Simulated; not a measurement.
Input and command of a calculation (plane waves; scalar-relativistic PAW potentials unless the input names others):

```yaml
crystal:
  lattice:
    - [4.2012261538, 0.0, -0.1893281124]
    - [0.0, 13.9521301476, 0.0]
    - [-4.1419601197, 0.0, 5.9397311785]
  atoms:
    - { symbol: H, position: [1.029385415, 0.6904800585, 0.2953911102] }
    - { symbol: H, position: [-0.029385415, 0.1904800585, 0.2046088898] }
    - { symbol: H, position: [-0.029385415, 0.3095199415, 0.7046088898] }
    - { symbol: H, position: [1.029385415, 0.8095199415, 0.7953911102] }
    - { symbol: H, position: [0.8446017589, 0.5340846789, 0.6920610572] }
    - { symbol: H, position: [0.1553982411, 0.0340846789, 0.8079389428] }
    - { symbol: H, position: [0.1553982411, 0.4659153211, 0.3079389428] }
    - { symbol: H, position: [0.8446017589, 0.9659153211, 0.1920610572] }
    - { symbol: H, position: [0.7360933979, 0.5870579872, 0.8706715078] }
    - { symbol: H, position: [0.2639066021, 0.0870579872, 0.6293284922] }
    - { symbol: H, position: [0.2639066021, 0.4129420128, 0.1293284922] }
    - { symbol: H, position: [0.7360933979, 0.9129420128, 0.3706715078] }
    - { symbol: H, position: [1.1531008381, 0.6314697027, 0.8882693533] }
    - { symbol: H, position: [-0.1531008381, 0.1314697027, 0.6117306467] }
    - { symbol: H, position: [-0.1531008381, 0.3685302973, 0.1117306467] }
    - { symbol: H, position: [1.1531008381, 0.8685302973, 0.3882693533] }
    - { symbol: C, position: [0.5753768852, 0.6732018392, 0.5859131001] }
    - { symbol: C, position: [0.4246231148, 0.1732018392, 0.9140868999] }
    - { symbol: C, position: [0.4246231148, 0.3267981608, 0.4140868999] }
    - { symbol: C, position: [0.5753768852, 0.8267981608, 0.0859131001] }
    - { symbol: C, position: [0.8486873943, 0.6021742801, 0.7703516642] }
    - { symbol: C, position: [0.1513126057, 0.1021742801, 0.7296483358] }
    - { symbol: C, position: [0.1513126057, 0.3978257199, 0.2296483358] }
    - { symbol: C, position: [0.8486873943, 0.8978257199, 0.2703516642] }
    - { symbol: O, position: [0.2234482413, 0.6388166338, 0.4170255663] }
    - { symbol: O, position: [0.7765517587, 0.1388166338, 0.0829744337] }
    - { symbol: O, position: [0.7765517587, 0.3611833662, 0.5829744337] }
    - { symbol: O, position: [0.2234482413, 0.8611833662, 0.9170255663] }
    - { symbol: O, position: [0.6661095201, 0.7582516439, 0.5900249895] }
    - { symbol: O, position: [0.3338904799, 0.2582516439, 0.9099750105] }
    - { symbol: O, position: [0.3338904799, 0.2417483561, 0.4099750105] }
    - { symbol: O, position: [0.6661095201, 0.7417483561, 0.0900249895] }
basis:
  ecutwfc: 420
kpoints:
  mp_grid: { grid: [6, 2, 4] }
hamiltonian:
  xc: pbesol
scf:
  occupations: { method: gaussian, width: 0.02 }
  conv_thr: 60
  max_iter: 50
output:
  forces: true
  eigenvalues: true
  stress: true
```

```bash
dft run input.yaml --threads 8 --pin off --max-ram 16384MiB --backend cpu --events-out ev --progress --plain --runs-dir out
```

Question: What is wrong with this input?

Answer: The program refuses it, because of a keyword of another program (scf.conv_thr: not typed → 60). Without that key it is accepted.

Abridged log:
```
Error: YAML parse error: error: line 47 column 3: unknown field `conv_thr`, expected one of max_iter, algorithm, n_extra_bands, self_checks, convergence, lower_state_search, omitted_lower_state_checks, lower_solution_reach, mixing, occupations, eigensolver, initial_density, exx
  --> <input>:47:3
   |
45 | scf:
46 |   occupations: { method: gaussian, width: 0.02 }
47 |   conv_thr: 60
   |   ^ unknown field `conv_thr`, expected one of max_iter, algorithm, n_extra_bands, self_checks, convergence, lower_state_search, omitted_lower_state_checks, lower_solution_reach, mixing, occupations, eigensolver, initial_density, exx
48 |   max_iter: 50
49 | output:
   |
```